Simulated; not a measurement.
A plane-wave DFT run (scalar-relativistic PAW potentials unless the input names others): input and command.

```yaml
crystal:
  lattice:
    - [0.0, 2.639608943, 2.639608943]
    - [2.639608943, 0.0, 2.639608943]
    - [2.639608943, 2.639608943, 0.0]
  atoms:
    - { symbol: Be, position: [0.0, 0.0, 0.0] }
    - { symbol: Se, position: [0.25, 0.25, 0.25] }
basis:
  ecutwfc: 420
kpoints:
  mp_grid: { grid: [8, 8, 8] }
hamiltonian:
  xc: pbe
scf:
  occupations: { method: gaussian, width: 0.02 }
  mixing: { algorithm: anderson, beta: 0.95, ndim: 1, preconditioner: none }
  max_iter: 50
output:
  forces: true
  eigenvalues: true
  stress: true
```

```bash
dft run input.yaml --threads 1 --pin off --max-ram 2560MiB --backend cpu --events-out ev --progress --plain --runs-dir out
```

Abridged log:
```
Basis set: ecut = 420 eV, 725 PW (Γ), exchange–correlation on 50×50×50 points (8 copies of the dense FFT grid, shifted against one another)
Bands: 13, of which v1, the nominal top of the filled ones, is band 9 counted from 1 (8 counted from 0)
Symmetry: 24 space group operations
k-points: 29 of 512 (time reversal used)
SCF iter   1: F=—  HF=-5563.410670 eV  |F-HF|=—  |Δ(HF+E_count)|=         —  Δρ=3.95e-4  dr2=1.98e-5  ethr=1.77e-3  ⟨swp⟩=6.3  Hψ=2310  notcnv=0
SCF iter   2: F=—  HF=-5563.410744 eV  |F-HF|=—  |Δ(HF+E_count)|=   7.32e-5  Δρ=1.70e-4  dr2=1.62e-5  ethr=1.10e-7  ⟨swp⟩=2.0  Hψ=955  notcnv=0
SCF iter   3: F=—  HF=-5563.410749 eV  |F-HF|=—  |Δ(HF+E_count)|=   5.11e-6  Δρ=2.01e-4  dr2=2.34e-5  ethr=8.99e-8  ⟨swp⟩=2.0  Hψ=638  notcnv=0
SCF iter   4: F=—  HF=-5563.410754 eV  |F-HF|=—  |Δ(HF+E_count)|=   5.13e-6  Δρ=2.42e-4  dr2=3.40e-5  ethr=8.99e-8  ⟨swp⟩=2.0  Hψ=638  notcnv=0
SCF iter   5: F=—  HF=-5563.410761 eV  |F-HF|=—  |Δ(HF+E_count)|=   7.01e-6  Δρ=2.87e-4  dr2=4.75e-5  ethr=8.99e-8  ⟨swp⟩=2.0  Hψ=659  notcnv=0
SCF iter   6: F=—  HF=-5563.410770 eV  |F-HF|=—  |Δ(HF+E_count)|=   9.52e-6  Δρ=3.36e-4  dr2=6.55e-5  ethr=8.99e-8  ⟨swp⟩=2.0  Hψ=734  notcnv=0
SCF iter   7: F=—  HF=-5563.410783 eV  |F-HF|=—  |Δ(HF+E_count)|=   1.30e-5  Δρ=3.93e-4  dr2=8.95e-5  ethr=8.99e-8  ⟨swp⟩=2.3  Hψ=818  notcnv=0
SCF iter   8: F=—  HF=-5563.410801 eV  |F-HF|=—  |Δ(HF+E_count)|=   1.76e-5  Δρ=4.60e-4  dr2=1.22e-4  ethr=8.99e-8  ⟨swp⟩=2.9  Hψ=943  notcnv=0
   ...
SCF iter  43: F=—  HF=-5566.432673 eV  |F-HF|=—  |Δ(HF+E_count)|=   8.85e-1  Δρ=9.62e-2  dr2=5.31e0  ethr=8.99e-8  ⟨swp⟩=5.6  Hψ=1993  notcnv=0
SCF iter  44: F=—  HF=-5567.270531 eV  |F-HF|=—  |Δ(HF+E_count)|=   8.38e-1  Δρ=1.11e-1  dr2=7.19e0  ethr=8.99e-8  ⟨swp⟩=6.2  Hψ=2221  notcnv=0
SCF iter  45: F=—  HF=-5568.928185 eV  |F-HF|=—  |Δ(HF+E_count)|=    1.66e0  Δρ=1.29e-1  dr2=9.49e0  ethr=8.99e-8  ⟨swp⟩=6.2  Hψ=2040  notcnv=0
SCF iter  46: F=—  HF=-5570.294636 eV  |F-HF|=—  |Δ(HF+E_count)|=    1.37e0  Δρ=1.48e-1  dr2=1.28e1  ethr=8.99e-8  ⟨swp⟩=6.9  Hψ=2393  notcnv=0
SCF iter  47: F=—  HF=-5573.369085 eV  |F-HF|=—  |Δ(HF+E_count)|=    3.07e0  Δρ=1.71e-1  dr2=1.66e1  ethr=8.99e-8  ⟨swp⟩=6.5  Hψ=2212  notcnv=0
SCF iter  48: F=—  HF=-5575.456194 eV  |F-HF|=—  |Δ(HF+E_count)|=    2.09e0  Δρ=1.94e-1  dr2=2.20e1  ethr=8.99e-8  ⟨swp⟩=3.2  Hψ=4366  notcnv=0
SCF iter  49: F=—  HF=-5581.050292 eV  |F-HF|=—  |Δ(HF+E_count)|=    5.59e0  Δρ=2.22e-1  dr2=2.81e1  ethr=8.99e-8  ⟨swp⟩=3.0  Hψ=4006  notcnv=0
SCF iter  50: F=—  HF=-5583.954310 eV  |F-HF|=—  |Δ(HF+E_count)|=    2.90e0  Δρ=2.49e-1  dr2=3.65e1  ethr=8.99e-8  ⟨swp⟩=4.0  Hψ=4669  notcnv=0
```

Question: What is wrong with this input?

Answer: The fault is mixing far too strong (scf.mixing: not typed → {"algorithm": "anderson", "beta": 0.95, "ndim": 1, "preconditioner": "none"}, the first being the value of the sound run). Setting it back cures it. The log, from which this was withheld above, says: «Error: did not converge after 50 iterations: dr2 = 3.65e1 (threshold 1.00e-7), under the density mixer `anderson`; raise `scf.max_iter`, which need not help a stalled SCF, or adjust the mixing (`scf.mixing`) or, under a smearing, its width (`scf.occupations.width`, in either direction: another width is another result); this SCF holds its density and magnetisation to the symmetry operations that it keeps …» The run stopped without converging. A reference run from the same start on usual settings converged with pressure -3.90 GPa, largest force 0.000 eV/Å, gap on the mesh 2.79 eV.

It took 10 s on 1 thread of Arm Neoverse V2 (shared host), peak memory 0.24 GiB.